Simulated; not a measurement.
Level of theory: DFT PBE, scalar-relativistic, plane waves, PAW. Settings: cutoff 420 eV, Γ-centred meshes spaced at most about 0.3 Å⁻¹, and about 0.25 Å⁻¹ or finer for metals (2π included), Gaussian smearing. Spin is collinear in cells that carry moments; the others ran without spin or lost their moments.

All energies are static (0 K, no zero-point motion).

Question: Order these relaxed structures of RhCl₃ by energy, lowest first, with the energy over the lowest of them.
A.
(no moments)
```
Rh Cl
1.0
     3.03821   -5.26212    0.00000
     3.03821    5.26212    0.00000
    -1.86477    0.00000    6.63523
Rh Cl
2 6
Direct
  0.16667 0.83333 0.00000
  0.83333 0.16667 0.00000
  0.91462 0.56050 0.19720
  0.43950 0.08538 0.80280
  0.79357 0.79357 0.80275
  0.20643 0.20643 0.19725
  0.56050 0.91462 0.19720
  0.08538 0.43950 0.80280
```

B.
(parallel moments up to 0.9 μB)
```
Rh Cl
1.0
     4.78979    0.00000    0.00000
     0.00000    4.78979    0.00000
     0.00000    0.00000    4.78979
Rh Cl
1 3
Direct
  0.00000 0.00000 0.00000
  0.50000 0.00000 0.00000
  0.00000 0.50000 0.00000
  0.00000 0.00000 0.50000
```

Answer: A (0 meV/atom), B (441 meV/atom). Forms: A C2/m; B ReO3 type, Pm-3m. Counting Cl atoms around Rh (those within 1.25 times the shortest such distance or 1.15 times the sum of covalent radii): A has Rh 6; B has Rh 6. Origin: A, reached from a cell as deposited in COD, among other starts; B, invented.

Weakly bound directions are ill-defined at this level, which has no dispersion term (C2/m), and this can change margins and order among such cells. Another magnetic order may lie lower. Cells relaxed within their symmetry can be saddle points. Some types were kept out of the candidates beforehand, so the set may lack a known form.
